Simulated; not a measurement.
# ZrSe2 (P-3m1): phonon calculation by linear response

What are the phonon frequencies of ZrSe2 (P-3m1)? Aim: a phonon calculation by linear response, for ZrSe2 (P-3m1), run from a script.

The COD entry's cell or inner coordinates are ideal or old and differ from later refinements, so a difference from it is no clean test against experiment.

Program: an electronic-structure code, driven from Python. Level of theory: DFT PBE, plane waves, PAW. These are calculated values, not measurements.

**Measured values to compare with.**

From “Stress-Tuned Optical Transitions in Layered 1T-MX2 (M= Hf, Zr, Sn; X= S, Se) Crystals”, 2022, arxiv:2210.12074, for a bulk crystal of ZrSe2: band gap 1.2 eV (indirect).

The results are compared with them further down.

## 1. The system

Symmetry: P-3m1, No. 164, trigonal system. Conventional cell: a = 3.798 Å, b = 3.798 Å, c = 6.192 Å, α = 90.00°, β = 90.00°, γ = 120.00°. Around Zr (site symmetry -3m) lie 6 Se at 2.68 Å. Se (site symmetry 3m) has 3 Zr at 2.68 Å as nearest neighbours.

zrse2.xyz, read by the script:

```xyz
3
Lattice="3.798 0.0 0.0 -1.899 3.28916448 0.0 0.0 0.0 6.192" Properties=species:S:1:pos:R:3 pbc="T T T"
Zr    0.00000000    0.00000000    0.00000000
Se   -0.00000000    2.19277632    1.54800000
Se    1.89900000    1.09638816    4.64400000
```

## 2. Script

run_dfpt.py

```python
"""DFPT phonons of ZrSe2."""

from pathlib import Path

import dft as az
import numpy as np

CUTOFF_EV = 470
KMESH = (6, 6, 4)

zrse2 = az.Crystal.from_extxyz("zrse2.xyz")

setup = (
    zrse2.calculation()
    .functional(az.Functional.PBE)
    .pseudopotentials("paw")
    .basis(CUTOFF_EV, density_ratio=6)
    .occupations(az.OccupationsMethod.FIXED)
    .mixing("msr1", preconditioner="kerker")
    .kpoints(*KMESH)
    .phonons("dfpt", points=[(0, 0, 0), (0.5, 0.5, 0)])
)
out = setup.run(threads=1, pin="off", runs_dir="runs")
ph = out.phonons

for q in ph.qpoints:
    print("q =", np.round(q.q_frac, 3), "1/cm:", " ".join(f"{w:.1f}" for w in q.omega_inv_cm))
```

## 3. What the engine is handed

The engine receives this input:

```yaml
crystal:
  lattice:
    - [3.798, 0.0, 0.0]
    - [-1.899, 3.28916448, 0.0]
    - [0.0, 0.0, 6.192]
  atoms:
    - { symbol: Zr, position: [0.0, 0.0, 0.0] }
    - { symbol: Se, position: [0.3333333333333333, 0.6666666666666666, 0.25] }
    - { symbol: Se, position: [0.6666666666666666, 0.3333333333333333, 0.75] }
basis:
  ecutwfc: 470.0
  ecutrho_ratio: 6
kpoints:
  mp_grid:
    grid: [6, 6, 4]
hamiltonian:
  xc: pbe
  pseudopotentials:
    kind: paw
scf:
  mixing:
    algorithm: msr1
    preconditioner: kerker
  occupations:
    method: fixed
phonons:
  method: dfpt
  qpoints:
    - [0.0, 0.0, 0.0]
    - [0.5, 0.5, 0.0]
```

## 4. Running it

Command:

```
> python run_dfpt.py
```

The program printed:

```text
q = [0. 0. 0.] 1/cm: 0.0 0.0 0.0 96.6 96.6 147.4 147.4 189.1 240.6
q = [0.5 0.5 0. ] 1/cm: 54.0 77.1 101.7 120.0 141.1 162.4 169.1 187.7 251.6
```

Wall time 1.7 min (1 thread of Arm Neoverse V2, shared host); peak memory 0.94 GiB.

Lines on the test bed's own set-up are left out of the output.

## 5. Size and end state of the run

From the engine's report, whether the script printed it or not:

| item | value |
| --- | --- |
| SCF cycles in all | 11 |
| k-points solved | 24 |
| plane waves | 1785 |
| bands | 27 |
| valence electrons | 44 |
| free energy (eV) | -15126.02448 |
| Fermi level (eV) | 8.707 |
| lowest empty less highest filled level on the mesh, by band count (eV) | 0.368 |

## 6. The modes

Frequencies in cm⁻¹ (negative: imaginary):

| q | frequencies |
| --- | --- |
| 0.000 0.000 0.000 | 0 0 0 97 97 147 147 189 241 |
| 0.500 0.500 0.000 | 54 77 102 120 141 162 169 188 252 |

## 7. What came out

```
                       quantity                                value
                    free energy  -15126.0245 eV (-5042.0082 eV/atom)
                gap on the mesh                              0.37 eV
              highest frequency                             252 cm⁻¹
imaginary modes at these points                                 none
```

The long-range field of a polar crystal is left out, so longitudinal optical modes near Γ lie too low. No mode at these points is imaginary. The highest lies at 252 cm⁻¹ (7.5 THz). On the mesh the gap is 0.37 eV; the true edges may lie between its points. Against the measured gap of ZrSe2, 1.2 eV (indirect; quoted in “Stress-Tuned Optical Transitions in Layered 1T-MX2 (M= Hf, Zr, Sn; X= S, Se) Crystals”, 2022, arxiv:2210.12074), the calculated 0.37 eV is off by -69.3 %. Semilocal functionals underestimate gaps, which is the main cause of such a shortfall; excitons and temperature, left out, lower measured gaps and so can't explain it. What to keep in mind:
- The cell isn't relaxed first, so the values belong to this volume.
- Of the deposited cell: the entry's cell lengths or inner coordinates differ somewhat from later room-temperature determinations.
- No non-analytic term is added, so at the zone centre the longitudinal optical modes of a polar crystal aren't split off.
- The structure is taken as given; imaginary modes can come from an unrelaxed or unstable start.
